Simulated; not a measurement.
## MoF₆: competing structures

Level of theory: DFT PBE, scalar-relativistic, plane waves, PAW. Settings: cutoff 420 eV, Γ-centred meshes no coarser than 0.19 Å⁻¹ for metals and 0.3 Å⁻¹ for insulators (2π included), Gaussian smearing.

These are static lattice energies at zero pressure. Larger cells and other orderings weren't all tried, so the list isn't exhaustive. For metals, differences of a few meV/atom aren't resolved. No dispersion correction is applied, so the spacing between layers, chains or molecules is poorly fixed, and with it the volume and density (MoF6 Im-3m, MoF6 Pm-3m). Magnetic atoms first started from parallel or listed moments, and other orders weren't tried. A dash marks a run without spin. The functional can misorder magnetic and non-magnetic phases.

| # | started from | space group | atoms | V (Å³/atom) | ΔE (meV/atom) | gap on mesh (eV) | net m per atom / largest site m (μB) |
| --- | --- | --- | --- | --- | --- | --- | --- |
| 1 | database cell | Im-3m (No. 229) | 7 | 22.4 | 0 | 4.26 | - |
| 2 | sites of a reported CaB6 cell | Pm-3m (No. 221) | 7 | 19.6 | 3121 | 0.00 | 0.69 / 4.44 |

The lowest structure: Space group Im-3m (No. 229), cubic, a = 6.795 Å. Around Mo lie 6 F at 1.84 Å; F is coordinated by 1 Mo at 1.84 Å. Its energy against the elements is -2.528 eV/atom. Energies over the elements count from the lowest elemental structures computed at the same level (F₂ as a molecule), with no empirical corrections.

```cif
data_structure
_symmetry_space_group_name_H-M 'Im-3m'
_symmetry_Int_Tables_number 229
_cell_length_a 6.7949
_cell_length_b 6.7949
_cell_length_c 6.7949
_cell_angle_alpha 90.000
_cell_angle_beta 90.000
_cell_angle_gamma 90.000
_cell_volume 313.73
loop_
_atom_site_label
_atom_site_type_symbol
_atom_site_symmetry_multiplicity
_atom_site_Wyckoff_symbol
_atom_site_fract_x
_atom_site_fract_y
_atom_site_fract_z
_atom_site_occupancy
Mo1 Mo 2 a 0.00000 0.00000 0.00000 1
F1 F 12 e 0.00000 0.00000 0.72855 1
```

The second: Space group Pm-3m (No. 221), cubic, a = 5.160 Å. Mo is coordinated by 24 F at 3.74 Å; F is coordinated by 1 F at 1.62 Å.

Run times: 6 of the runs behind this took 2.9 s to 1.8 min of wall time each (median 4.4 s), on 1 to 4 threads of Intel Xeon 6975P-C (Granite Rapids), where recorded. For example: PBE cell relaxation (3 runs), 2.9 s to 1.8 min each on 1 to 4 threads; PBE relaxation (2 atoms), 25 s on one thread. Launch command of the longest: `dft run input.yaml --threads 1 --pin off --max-ram 2560MiB --backend cpu --events-out ev --progress --plain --runs-dir out`. Each time covers all that its run computed. Some hosts were shared, so the times are rough. The program was a development build.
